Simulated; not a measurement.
# SiO₂ at a changed volume: Electric field gradients

The cell is a diffraction structure from the COD, relaxed with PBE at fixed cell and then changed (volume scaled by 0.96, ions relaxed).

Space group P3_221 (No. 154); a = 4.8499, c = 5.3353 Å, γ = 120.00°.

| site | Wyckoff | site symmetry | x | y | z |
| --- | --- | --- | --- | --- | --- |
| Si | 3a | .2. | 0.4599 | 0.0000 | 0.6667 |
| O | 6c | 1 | 0.4068 | 0.2835 | 0.7718 |

One atom of each set is listed.

All values are calculated (DFT, PBE, plane waves and PAW, scalar-relativistic, 420 eV cutoff, Γ-centred 7×7×6 k-points, Fermi–Dirac smearing 0.02 eV), not measured.

C_Q = eQV_zz/h, which is 24.18 MHz for Q = 1 b and V_zz = 10²¹ V/m²; η = (V_xx − V_yy)/V_zz.

¹⁷O: I = 5/2, Q = -25.58 mb. Q values from Pyykkö, Mol. Phys. 116, 1328 (2018).

Problem. Which values are expected at the nuclei?

Solution. 

```
site  atoms                      first shell  V_zz (10²¹ V/m²)     η  C_Q (MHz)
  Si      3               4 O at 1.62–1.63 Å              0.54  0.93          –
   O      6  2 Si at 1.62–1.63 Å, angle 138°              9.02  0.30      -5.58
```

At O V_zz runs parallel to the line that joins its two neighbours (within 1°).

Si has no stable isotope with a ground-state quadrupole moment in the table, so no C_Q is given.

Run time: the run behind this (9 atoms in its input) needed 19 s of wall time on 4 threads of Intel Xeon Platinum 8259CL (Skylake/Cascade Lake), with a peak memory of 0.55 GiB. Command: `dft run input.yaml --threads 4 --pin off --max-ram 8192MiB --backend cpu --events-out ev --progress --plain --runs-dir out`. The host was shared with other jobs. The program was a development build.
